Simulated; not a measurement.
# Th (Thorium): how the settings move a single-point run

How sensitive is a single-point run of Th (Thorium) to its settings? A reference run comes first, then one run with altered input.

Computed with an electronic-structure code (reference: DFT, r2SCAN, PAW with the program's default frozen-core files, scalar-relativistic; levels and slopes on a fine mesh, independent-particle optical spectra, unless a step's input says otherwise).

## Step 1: The structure to begin with

It takes space group Im-3m (No. 229, cubic). The conventional cell has a = 4.110 Å, b = 4.110 Å, c = 4.110 Å, α = 90.00°, β = 90.00°, γ = 90.00°. Th (site symmetry m-3m) is surrounded by 8 Th at 3.56 Å.

As a file:

```
Th
1.0
    -2.05500    2.05500    2.05500
     2.05500   -2.05500    2.05500
     2.05500    2.05500   -2.05500
Th
1
Direct
  0.00000 0.00000 0.00000
```

## Step 2: The reference run

Input file input.yaml:

```yaml
crystal:
  lattice:
    - [-2.055, 2.055, 2.055]
    - [2.055, -2.055, 2.055]
    - [2.055, 2.055, -2.055]
  atoms:
    - { symbol: Th, position: [0.0, 0.0, 0.0] }
kpoints:
  mp_grid: { grid: [12, 12, 12] }
scf:
  occupations: { method: fermi_dirac, width: 0.1 }
hamiltonian:
  xc: r2scan
  pseudopotentials: { kind: paw }
output:
  forces: true
  stress: true
  eigenvalues: true
  eigenstates:
    nscf_kmesh: { grid: [20, 20, 20] }
    de_dk: true
    e_range: [-14, 14]
  optics:
    e_range: [0, 30]
    de: 0.2
    sigma: 0.2
    bands: { spectra_wanted_up_to: 30 }
    nscf_kmesh: { grid: [20, 20, 20] }
    drude_damping: 0.1
checkpoint:
  write: ck
  write_wavefunctions: false
```

The run is started by

```console
$ dft run input.yaml --threads 1 --pin off --max-ram 3072MiB --backend cpu --events-out ev --progress --plain --runs-dir out
```

## Step 3: Variant: xc_grid 3, accuracy high

input.yaml: that of step 2 with these lines changed.

```diff
@@ -32 +32,4 @@
   write_wavefunctions: false
+basis:
+  xc_grid: 3
+accuracy: high
```

Q: Predict the outcome of this session. Wanted: for each run, ending; energy change; pressure; gap; force.

As calculated:

| run | ending | energy change | pressure (GPa) | gap (eV) | force (eV/Å) | cycles | time |
| --- | --- | --- | --- | --- | --- | --- | --- |
| reference | converged | 0 | -3.5 | 0.00 | 0.00 | - | 2.4 min |
| 1: xc_grid 3, accuracy high | converged | 0.0 meV/atom | -3.5 | 0.00 | 0.00 | 9 | 2.3 min |

Residual by cycle in the longest SCF loop of each run; runs are numbered as in the table. The quantity is the density residual dr2, in eV.

| cycle | reference | run 1 |
| --- | --- | --- |
| 1 | 0.0263 | 0.0263 |
| 2 | 0.00685 | 0.00685 |
| 3 | 3.0e-4 | 3.0e-4 |
| 4 | 3.0e-5 | 3.0e-5 |
| 5 | 4.7e-6 | 4.7e-6 |
| 6 | 4.4e-7 | 4.4e-7 |
| 7 | 1.0e-8 | 1.0e-8 |
| 8 | 1.0e-10 | 1.0e-10 |
| 9 | 9.7e-13 | 1.0e-12 |

**Reading.** The changed input (numerical grids and accuracy level) leaves the energy the same to the digits printed.

Of two timed runs behind this, the shorter needed 2.3 min of wall time and the longer 2.4 min, on one thread of Arm Neoverse V1. For example: r2SCAN band structure, 2.4 min. The hosts were shared, and the program was a development build.
